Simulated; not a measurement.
# SnSeS (P3m1): reference runs, part 2 of 2

## 10. Single point, PBE, 27.53 Å³/atom (volume scaled by 1.06)

File input.yaml:

```yaml
crystal:
  lattice:
    - [3.833950898, 0.0, 0.0]
    - [-1.916975449, 3.3202988745, 0.0]
    - [0.0, 0.0, 6.4888415024]
  atoms:
    - { symbol: Sn, position: [0.3333333333, 0.6666666667, 0.00764606] }
    - { symbol: Se, position: [0.0, 0.0, 0.7577104] }
    - { symbol: S, position: [0.6666666667, 0.3333333333, 0.23464454] }
hamiltonian:
  xc: pbe
  pseudopotentials: { kind: paw }
kpoints:
  mp_grid: { grid: [8, 8, 4] }
scf:
  occupations: { method: fermi_dirac, width: 0.05 }
output:
  forces: true
  stress: true
  eigenvalues: true
```

Potentials or basis: built-in PAW.

On the command line:

```sh
$ dft run input.yaml --threads 2 --pin off --max-ram 5120MiB --backend cpu --events-out ev --progress --plain --runs-dir out
```

The log of the run:

```text
Warning: RAYON_NUM_THREADS=2 ignored (pool sized by the plan → 2); use --threads N
Engine: dft, aarch64-unknown-linux-gnu
Pseudopotentials: kind: paw
Pseudopotential: Sn, paw, valence charge 14, recommended cutoff 420 eV (normal), Sn.paw
Pseudopotential: Se, paw, valence charge 16, recommended cutoff 420 eV (normal), Se.paw
Pseudopotential: S, paw, valence charge 6, recommended cutoff 420 eV (normal), S.paw
Functional definition: PBE
  parameter kappa = 0.804
  parameter beta = 0.06672455060314922
  exchange = pbe_x(kappa = kappa, mu = beta*pi^2/3)
  correlation = pbe_c(beta = beta)
Crystal: 3 atoms, lattice volume = 82.602 Å³
Basis set: ecut = 420 eV, 1629 PW (Γ), exchange–correlation on 54×54×90 points (8 copies of the dense FFT grid, shifted against one another)
Bands: 22, of which v1, the nominal top of the filled ones, is band 18 counted from 1 (17 counted from 0)
Symmetry: 6 space group operations
Space group: P3m1 (ITA 156), of the structure as read, at distance tolerance 4.4e-5 Å
k-points: 35 of 256 (time reversal used)
Non-local potential: Sn, projectors of the file, l = 0: 2, l = 1: 2, l = 2: 2, l = 3: 2
Non-local potential: Se, projectors of the file, l = 0: 2, l = 1: 2, l = 2: 3, l = 3: 1
Non-local potential: S, projectors of the file, l = 0: 2, l = 1: 2, l = 2: 2
PAW form: soft (Blöchl's): semilocal exchange-correlation on the pseudo side does not see the compensation charge
PAW one-centre angular grid: Sn, 590 points (default); XC on 64 Gauss nodes
PAW one-centre angular grid: Se, 590 points (default); XC on 64 Gauss nodes
PAW one-centre angular grid: S, 110 points (default); XC on 64 Gauss nodes
Initial density: superposition of atomic densities (neutral atoms: chi_scale 0, normalization atom), corrected by the library's trained network
Initial wavefunctions: pseudopotential atomic-orbital guess
Functional: x = pbe(κ = 0.804, μ = 0.2195149727645171), c = pbe(β = 0.06672455060314922)
SCF iter   1: F=—  HF=-12396.383145 eV  |F-HF|=—  |Δ(HF+E_count)|=         —  Δρ=1.70e-3  dr2=6.62e-3  ethr=1.77e-3  ⟨swp⟩=6.1  Hψ=3763  notcnv=0
preconditioner: auto → Resta (q_TF=auto, 2.376 Å⁻¹)  ε∞=2.8  [insulator: Δε(μ)=0.924 eV  Ē_g=15.474 eV  σ=0.050 eV  W_gap=1.00  n_scr=22 (ndim 8)  ℏωp=20.8 eV  f_vac=0.117  D(μ)=0.00/eV (n_scr^D=0)  ε∞_Penn≈2.8]
SCF iter   2: F=—  HF=-12396.381352 eV  |F-HF|=—  |Δ(HF+E_count)|=   1.79e-3  Δρ=7.11e-4  dr2=2.72e-4  ethr=1.84e-5  ⟨swp⟩=2.7  Hψ=1605  notcnv=0
SCF iter   3: F=—  HF=-12396.381422 eV  |F-HF|=—  |Δ(HF+E_count)|=   7.03e-5  Δρ=3.77e-4  dr2=7.50e-5  ethr=7.55e-7  ⟨swp⟩=2.0  Hψ=1400  notcnv=0
SCF iter   4: F=—  HF=-12396.381412 eV  |F-HF|=—  |Δ(HF+E_count)|=   1.03e-5  Δρ=1.19e-4  dr2=7.37e-6  ethr=2.08e-7  ⟨swp⟩=2.0  Hψ=984  notcnv=0
SCF iter   5: F=—  HF=-12396.381422 eV  |F-HF|=—  |Δ(HF+E_count)|=   9.49e-6  Δρ=2.01e-5  dr2=4.11e-7  ethr=2.05e-8  ⟨swp⟩=2.0  Hψ=1050  notcnv=0
SCF iter   6: F=-12396.381423 eV  HF=-12396.381422 eV  |F-HF|=1.62e-7  |Δ(HF+E_count)|=   7.28e-7  Δρ=8.41e-6  dr2=7.52e-8  ethr=2.78e-10  ⟨swp⟩=6.0  Hψ=3469  notcnv=0
SCF 1 converged in 6 iterations: F = -12396.381423 eV  dr2 = 7.52e-8
SCF converged after 6 iterations
Free energy (F): -12396.381423 eV
Harris-Foulkes:  -12396.381422 eV  (|F-HF|=1.62e-7)
Internal energy: -12396.381410 eV  (E = F + TS)
E sigma→0 (E₀):  -12396.381417 eV
Entropy (-TS):   -0.000012 eV (-0.004 meV/atom)
Fermi energy:    6.172728 eV
--- Per-component energies (eV) ---
  E_band       = -548.023117
  E_kinetic    = 409.628218
  E_local      = -4487.691678  (includes V_loc(G=0)·N_el)
  E_nonlocal   = -597.944855
  E_hartree    = 2277.791279
  E_xc         = -580.956949
  E_vxc        = -278.210808  (∫ρ·V_xc dr)
  E_paw        = -6653.076323  (= ΣΔE_a)
  E_vpaw       = -149.391677  (= ΣTr[D̂ρ^β])
  E_aug_tail   = -0.000605  (compensation charges beyond the density's cutoff)
  E_ewald      = -2764.130497
  E_smearing   = -0.000012  (= −TS)
  E_closure    = 0.000000  (closes the sum)
  Σ components = -12396.381423   (vs F -12396.381423, Δ=0.00e0)
--- Forces (eV/Å), atoms counted from 1 ---
  atom   1  Sn    -0.00000000    -0.00000000    -0.02037850
  atom   2  Se     0.00000000    -0.00000000     0.26048569
  atom   3  S      0.00000000     0.00000000    -0.24009163
  max |Σ_I F_I| component: 1.56e-5 eV/Å
--- Stress (GPa, compression-positive) ---
       -1.801995       0.000000       0.000000
        0.000000      -1.801995       0.000000
        0.000000       0.000000      -1.187033
  P = ⅓ Tr σ = -1.5970 GPa (-15.970 kbar)
--- Band table (eV; the first three rows and the last of 35) ---
  k-point 0: bands = ["-40.8236", "-40.8236", "-40.8008", "-40.8008", "-40.7920", "-15.3716", "-15.3716", "-15.3469", "-15.3319", "-15.3319", "-7.5744", "-6.0731", "0.1375", "4.8338", "4.8338", "5.3980", "5.6578", "5.6578", "6.8028", "8.9367", "10.4801", "10.4801"]
  k-point 1: bands = ["-40.8236", "-40.8236", "-40.8007", "-40.8007", "-40.7920", "-15.3715", "-15.3715", "-15.3468", "-15.3319", "-15.3319", "-7.5332", "-6.1555", "0.3664", "4.6765", "4.8270", "4.8270", "5.6775", "5.6775", "7.3880", "8.9274", "10.4129", "10.4129"]
  k-point 2: bands = ["-40.8236", "-40.8236", "-40.8008", "-40.8008", "-40.7920", "-15.3716", "-15.3716", "-15.3468", "-15.3319", "-15.3319", "-7.4875", "-6.2410", "0.6312", "4.1186", "4.8204", "4.8204", "5.6971", "5.6971", "7.7840", "8.9057", "10.3479", "10.3479"]
  k-point 34: bands = ["-40.8234", "-40.8232", "-40.8009", "-40.8008", "-40.7917", "-15.3956", "-15.3732", "-15.3388", "-15.3240", "-15.3164", "-5.8158", "-5.6238", "-1.1878", "1.8470", "2.2043", "2.8179", "5.0917", "5.2836", "7.7826", "10.6721", "10.7203", "11.9344"]
```

It took 3.3 s on 2 threads of Arm Neoverse V1, shared host; peak memory 0.4 GiB.

What came out:

```yaml
Free_energy: -12396.3814 eV
Pressure: -1.6 GPa
Largest_force: 0.260 eV/Å
Band_gap_on_the_k_mesh: 0.89 eV, indirect (least direct gap 1.15 eV)
```

Caveat: spin-orbit coupling is left out, which moves the levels of the heavy elements; this functional lacks dispersion, which binds the layers, so the pressure and a relaxed spacing across them are unreliable.

## 11. Equation of state, PBE

Potentials or basis: built-in PAW.

This step only gathers the single runs of the series.

Results:

```
Equilibrium volume                        : 26.77 Å³/atom
Bulk modulus at fixed shape and positions : 61 GPa
Pressure derivative of the bulk modulus   : 4.7
```

Energy against volume, from the lowest point:
| volume (Å³/atom) | energy (meV/atom) |
| --- | --- |
| 24.417 | 46.53 |
| 24.936 | 26.98 |
| 25.456 | 13.12 |
| 25.975 | 4.35 |
| 26.495 | 0.14 |
| 27.015 | 0.00 |
| 27.534 | 3.50 |

Caveat: the cell was scaled at fixed shape and fractional positions, which overstates the stiffness of a crystal with free parameters, most of all of layers and chains; this functional lacks dispersion, which binds the layers, so the pressure and a relaxed spacing across them are unreliable.

## 12. The runs side by side

| task | cell | gap on the mesh (eV) | pressure (GPa) | largest force (eV/Å) |
| --- | --- | --- | --- | --- |
| single point | as given | 1.00 | 2.0 | 0.26 |
| single point | atoms moved at random, drawn with an rms of 0.05 Å | 0.94 | 2.1 | 0.56 |
| equation of state | as given | - | - | - |

Alike in all rows: level PBE; potentials or basis built-in PAW; no spin polarisation; k mesh 8 × 8 × 4; cutoff (eV) 420; smearing fermi-dirac 0.05 eV.

Caveats: spin-orbit coupling is left out, which moves the levels of the heavy elements (some runs); this functional lacks dispersion, which binds the layers, so the pressure and a relaxed spacing across them are unreliable (some runs); the cell was scaled at fixed shape and fractional positions, which overstates the stiffness of a crystal with free parameters, most of all of layers and chains (some runs).

Absolute energies hang on the potentials; compare differences alone.
